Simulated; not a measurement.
Nb2AsC:

```
Nb As C
1.0
     3.35724    0.00000    0.00000
    -1.67862    2.90746    0.00000
     0.00000    0.00000   11.93196
Nb As C
4 2 2
Direct
  0.33333 0.66667 0.09467
  0.66667 0.33333 0.59467
  0.66667 0.33333 0.90533
  0.33333 0.66667 0.40533
  0.33333 0.66667 0.75000
  0.66667 0.33333 0.25000
  0.00000 0.00000 0.00000
  0.00000 0.00000 0.50000
```

The cell comes from a database or a generator and needn't be the stable form of this composition.

Base run:

```yaml
Program: an electronic-structure code
Functional: PBEsol
Potentials_or_basis: built-in PAW
Cutoff: "420 eV (not typed: the program's choice for these potentials)"
k_mesh: 9 × 9 × 3
Occupations: fermi-dirac, width 0.05 eV
Spin: no spin polarisation
Hubbard_terms: Nb d U = 2 eV
```

Its results: band gap on the k mesh none (metal or under the smearing width); pressure -7.1 GPa; largest force 0.402 eV/Å.

The run is repeated on the same cell with these changes: hubbard terms from Nb d U = 2 eV to Nb d U = 3 eV. What comes out?

Band gap on the k mesh none (metal or under the smearing width); pressure -6.6 GPa; largest force 0.423 eV/Å.

Caveats: U without spin polarisation on a metal has little footing; the PAW data sets come from PBE, with cores solved anew for the run's functional, which leaves a small shift of forces and pressure; the U is typed as a test and isn't derived for this compound.

Time and hardware: of two timed runs behind this (PBEsol+U band structure; inputs of 8 atoms), the shorter needed 9.6 s of wall time and the longer 9.9 s, on 4 threads of Arm Neoverse V2. Launch command: `dft run input.yaml --threads 4 --pin off --max-ram 11264MiB --backend cpu --events-out ev --progress --plain --runs-dir out`. The hosts were shared with other jobs. The program was a development build.
